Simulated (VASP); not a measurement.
# CsH (Fm-3m) in VASP: a series of runs

Runs on CsH. Level: PBE. Tasks: density of states, electric field gradients.

Program: VASP 6.6.1. These are calculated values, not measurements. Logs are shortened: lines on timing, memory, paths and dates and some standing lists are left out, and cuts for length are marked.

**1. Starting point**

Symmetry: Fm-3m, No. 225, cubic system. Conventional cell: a = 6.376 Å, b = 6.376 Å, c = 6.376 Å, α = 90.00°, β = 90.00°, γ = 90.00°. Around Cs (site symmetry m-3m) lie 6 H at 3.19 Å. Around H (site symmetry m-3m) lie 6 Cs at 3.19 Å.

**2. Density of states, PBE**

POSCAR

```
CsH
1.0
    0.0000000000      3.1880000000      3.1880000000
    3.1880000000      0.0000000000      3.1880000000
    3.1880000000      3.1880000000      0.0000000000
Cs H
1 1
Direct
    0.0000000000      0.0000000000      0.0000000000
    0.5000000000      0.5000000000      0.5000000000
```

INCAR.step1

```
SYSTEM = CsH
PREC = Accurate ; ENCUT = 520
EDIFF = 1E-6 ; ISMEAR = -1
SIGMA = 0.02 ; LREAL = .False.
LASPH = .True. ; NELM = 100
ALGO = Normal ; ISIF = 2
LWAVE = .False. ; LCHARG = .True.
GGA = PE ; NBANDS = 12
```

KPOINTS.step1

```
regular mesh
0
Gamma
  8 8 8
  0 0 0
```

INCAR.step2

```
SYSTEM = CsH
PREC = Accurate ; ENCUT = 520
EDIFF = 1E-6 ; ISMEAR = -5
SIGMA = 0.02 ; LREAL = .False.
LASPH = .True. ; NELM = 100
ALGO = Normal ; ISIF = 2
LWAVE = .False. ; LCHARG = .False.
GGA = PE ; LORBIT = 11
NEDOS = 2001 ; ICHARG = 11
```

KPOINTS.step2

```
regular mesh
0
Gamma
  12 12 12
  0 0 0
```

Potentials or basis: VASP PAW PBE potentials, release 64 (Cs_sv, H).

Launch:

```
> cat potpaw_PBE.64/Cs_sv/POTCAR potpaw_PBE.64/H/POTCAR > POTCAR
> cp INCAR.step1 INCAR
> cp KPOINTS.step1 KPOINTS
> mpirun -np 1 vasp_std > vasp.out
> cp INCAR.step2 INCAR
> cp KPOINTS.step2 KPOINTS
> mpirun -np 1 vasp_std > vasp.out
```

OUTCAR:

```text
SYSTEM = CsH
   PREC = Accurate
   ENCUT = 520
   EDIFF = 1E-6
   ISMEAR = -5
   LREAL = .False.
   LASPH = .True.
   NELM = 100
   ISIF = 2
   GGA = PE
   LORBIT = 11
   ICHARG = 11

 ion  position               nearest neighbor table
   1  0.000  0.000  0.000-
   2  0.500  0.500  0.500-

  LATTYP: Found a face centered cubic cell.
 ALAT       =     6.3760000000

  Lattice vectors:

 A1 = (   0.0000000000,   3.1880000000,   3.1880000000)
 A2 = (   3.1880000000,   0.0000000000,   3.1880000000)
 A3 = (   3.1880000000,   3.1880000000,   0.0000000000)

Analysis of symmetry for initial positions (statically):
=====================================================================
 Subroutine PRICEL returns:
 Original cell was already a primitive cell.

 Routine SETGRP: Setting up the symmetry group for a
 face centered cubic supercell.

 Subroutine GETGRP returns: Found 48 space group operations
 (whereof 48 operations were pure point group operations)
 out of a pool of 48 trial point group operations.

The static configuration has the point symmetry O_h .

Analysis of symmetry for dynamics (positions and initial velocities):
=====================================================================
 Subroutine PRICEL returns:
 Original cell was already a primitive cell.

 Routine SETGRP: Setting up the symmetry group for a
 face centered cubic supercell.

 Subroutine GETGRP returns: Found 48 space group operations
 (whereof 48 operations were pure point group operations)
 out of a pool of 48 trial point group operations.

The dynamic configuration has the point symmetry O_h .

 Subroutine INISYM returns: Found 48 space group operations
 (whereof 48 operations are pure point group operations),
 and found     1 'primitive' translations

----------------------------------------------------------------------------------------

                                     Primitive cell

  volume of cell :      64.8015

  direct lattice vectors                    reciprocal lattice vectors
     0.000000000  3.188000000  3.188000000    -0.156838143  0.156838143  0.156838143
     3.188000000  0.000000000  3.188000000     0.156838143 -0.156838143  0.156838143
     3.188000000  3.188000000  0.000000000     0.156838143  0.156838143 -0.156838143

  length of vectors
     4.508512837  4.508512837  4.508512837     0.271651632  0.271651632  0.271651632

  position of ions in fractional coordinates (direct lattice)
     0.000000000  0.000000000  0.000000000
     0.500000000  0.500000000  0.500000000

[... 93 lines left out ...]
   ISMEAR =    -5;   SIGMA  =   0.02  broadening in eV -4-tet -1-fermi 0-gaus
   EFERMI_NEDOS =   21; number of points for ismear=-14 and -15
   IALGO  =     38    algorithm
   IMIX   =      4    mixing-type and parameters
     AMIX     =   0.40;   BMIX     =  1.00
     AMIX_MAG =   1.60;   BMIX_MAG =  1.00
  volume/ion in A,a.u.               =      32.40       218.65
  Fermi-wavevector in a.u.,A,eV,Ry     =   0.878105  1.659378 10.491026  0.771069
  Thomas-Fermi vector in A             =   1.998146
   LORBIT       =     11    0 simple, 1 ext, 2 COOP (PROOUT), +10 PAW based schemes
   GGA     = PE    functional components
   LHFCALC =     F    Hartree Fock is set to
   AEXX    =    0.0000 exact exchange contribution
   IVDW    =     0    specifies the selected vdW correction
   LEPSILON=     F    determine dielectric tensor
   LRPA    =     F    only Hartree local field effects (RPA)
 non-spin polarized calculation
 Fermi weights with tetrahedron method with Bloechl corrections
  energy-cutoff  :      520.00
  volume of cell :       64.80
 maximum number of plane-waves:      1807
 NGX is ok and might be reduce to    36

 number of electron       9.9999999 magnetization

 Free energy of the ion-electron system (eV)
  ---------------------------------------------------
  ext. energy  EPLUGINS =         0.00000000
  ---------------------------------------------------
  free energy    TOTEN  =        -4.54963203 eV

  energy without entropy =       -4.54963203  energy(sigma->0) =       -4.54963203

 E-fermi :   0.1136     XC(G=0):  -7.2099

 val. band max:        0.1086482510   @ k =   0.5000   0.0000   0.0000
 cond. band min:       2.4221410018   @ k =   0.5000   0.0000   0.0000
 fundamental gap:      2.3134927508
 Fermi energy:         0.1136211261

 k-point     1 :       0.0000    0.0000    0.0000
  band No.  band energies     occupation
      1     -21.3246      2.00000
      2      -7.7877      2.00000
      3      -7.7877      2.00000
      4      -7.7877      2.00000
      5      -1.5928      2.00000
      6       5.3355      0.00000
      7       5.3355      0.00000
      8       5.3355      0.00000
      9       5.9900      0.00000
[... 265 lines left out ...]
 k-point    24 :      -0.4167    0.1667    0.0000
  band No.  band energies     occupation
      1     -21.2402      2.00000
      2      -8.5323      2.00000
      3      -8.0271      2.00000
      4      -7.9082      2.00000
      5      -0.1441      2.00000
      6       2.9107      0.00000
      7       4.7603      0.00000
      8       5.2738      0.00000
      9       7.6005      0.00000

 [... further k-points ...]

------------------------ aborting loop because EDIFF is reached ----------------------------------------

  FORCE on cell =-STRESS in cart. coord.  units (eV):
  Direction    XX          YY          ZZ          XY          YZ          ZX
  --------------------------------------------------------------------------------------
  -------------------------------------------------------------------------------------
  Total        0.1128549      0.1128549      0.1128549     -0.0000000      0.0000000      0.0000000
  in kB        2.7902690      2.7902690      2.7902690     -0.0000000      0.0000000      0.0000000
  external PRESSURE =       2.7902690 kB  Pullay stress =       0.0000000 kB

 VOLUME and BASIS-vectors are now :
 -----------------------------------------------------------------------------
  energy-cutoff  :      520.00
  volume of cell :       64.80
      direct lattice vectors                 reciprocal lattice vectors
     0.000000000  3.188000000  3.188000000    -0.156838143  0.156838143  0.156838143
     3.188000000  0.000000000  3.188000000     0.156838143 -0.156838143  0.156838143
     3.188000000  3.188000000  0.000000000     0.156838143  0.156838143 -0.156838143

 POSITION                                       TOTAL-FORCE (eV/Angst)
 -----------------------------------------------------------------------------------
      0.00000      0.00000      0.00000        -0.000000      0.000000     -0.000000
      3.18800      3.18800      3.18800         0.000000     -0.000000      0.000000
 -----------------------------------------------------------------------------------
    total drift:                               -0.000000      0.000000      0.000000

  FREE ENERGIE OF THE ION-ELECTRON SYSTEM (eV)
  ---------------------------------------------------
  free  energy   TOTEN  =        -4.5496320337 eV

  energy  without entropy=       -4.5496320337  energy(sigma->0) =       -4.54963203

 total charge

# of ion       s       p       d       tot
------------------------------------------
    1        1.839   4.698   0.034   6.571
    2        0.489   0.000   0.000   0.489
--------------------------------------------------
tot          2.328   4.698   0.034   7.060
```

OUTCAR.step1:

```text
SYSTEM = CsH
   PREC = Accurate
   ENCUT = 520
   EDIFF = 1E-6
   ISMEAR = -1
   LREAL = .False.
[... 585 lines left out ...]
      0.00000      0.00000      0.00000        -0.000000      0.000000     -0.000000
      3.18800      3.18800      3.18800         0.000000     -0.000000      0.000000
 -----------------------------------------------------------------------------------
    total drift:                               -0.000000      0.000000      0.000000

  FREE ENERGIE OF THE ION-ELECTRON SYSTEM (eV)
  ---------------------------------------------------
  free  energy   TOTEN  =        -4.5496122024 eV

  energy  without entropy=       -4.5496122024  energy(sigma->0) =       -4.54961220
```

OSZICAR.step1:

```text
N       E                     dE             d eps       ncg     rms          rms(c)
DAV:   1     0.454951905396E+02    0.45495E+02   -0.41413E+03   696   0.683E+02
DAV:   2    -0.171454100479E+01   -0.47210E+02   -0.44428E+02   888   0.117E+02
DAV:   3    -0.536013665976E+01   -0.36456E+01   -0.36378E+01   856   0.345E+01
DAV:   4    -0.539046403142E+01   -0.30327E-01   -0.30325E-01   812   0.361E+00
DAV:   5    -0.539057480933E+01   -0.11078E-03   -0.11078E-03   872   0.225E-01    0.379E+00
DAV:   6    -0.467094153919E+01    0.71963E+00   -0.55926E-01   816   0.288E+00    0.159E+00
DAV:   7    -0.452717545333E+01    0.14377E+00   -0.65355E-01   784   0.274E+00    0.680E-01
DAV:   8    -0.455986699440E+01   -0.32692E-01   -0.82262E-02   796   0.117E+00    0.471E-01
DAV:   9    -0.454919104439E+01    0.10676E-01   -0.19891E-02   804   0.600E-01    0.389E-02
DAV:  10    -0.454950915025E+01   -0.31811E-03   -0.30482E-03   744   0.211E-01    0.277E-02
DAV:  11    -0.454964517241E+01   -0.13602E-03   -0.35005E-04   772   0.857E-02    0.312E-02
DAV:  12    -0.454961032459E+01    0.34848E-04   -0.10629E-04   780   0.484E-02    0.180E-03
DAV:  13    -0.454961182026E+01   -0.14957E-05   -0.94473E-06   804   0.134E-02    0.146E-03
DAV:  14    -0.454961220237E+01   -0.38210E-06   -0.11273E-07   576   0.210E-03
   1 F= -.45496122E+01 E0= -.45496122E+01  d E =-.223923E-11
```

Wall time 42 s (1 thread of Intel Xeon Platinum 8259CL at 2.50GHz (Skylake/Cascade Lake), shared host); peak memory 0.21 GiB.

Results:

```yaml
Valence_electrons_inside_the_program's_atomic_spheres: Cs 6.57; H 0.49
```

States per cell in windows of 1 eV (zero at the valence-band top; states under -8 eV left out):
```csv
from (eV),total,Cs1_d,Cs1_p,H2_s,Cs1_s,H2_p,H2_d
-8.0,0.75,0.00,0.60,0.00,0.00,0.00,0.00
-7.0,0.00,0.00,0.00,0.00,0.00,0.00,0.00
-6.0,0.00,0.00,0.00,0.00,0.00,0.00,0.00
-5.0,0.00,0.00,0.00,0.00,0.00,0.00,0.00
-4.0,0.00,0.00,0.00,0.00,0.00,0.00,0.00
-3.0,0.00,0.00,0.00,0.00,0.00,0.00,0.00
-2.0,0.20,0.00,0.01,0.04,0.01,0.00,0.00
-1.0,1.79,0.03,0.09,0.44,0.01,0.00,0.00
0.0,0.00,0.00,0.00,0.00,0.00,0.00,0.00
1.0,0.00,0.00,0.00,0.00,0.00,0.00,0.00
2.0,0.25,0.03,0.00,0.00,0.01,0.00,0.00
3.0,1.58,0.23,0.04,0.01,0.03,0.00,0.00
4.0,2.06,0.34,0.09,0.01,0.02,0.00,0.00
5.0,1.85,0.42,0.04,0.01,0.01,0.01,0.00
6.0,1.26,0.30,0.02,0.03,0.01,0.00,0.00
7.0,0.94,0.22,0.02,0.04,0.01,0.00,0.00
```

(Part 1 of 2 ends here.)
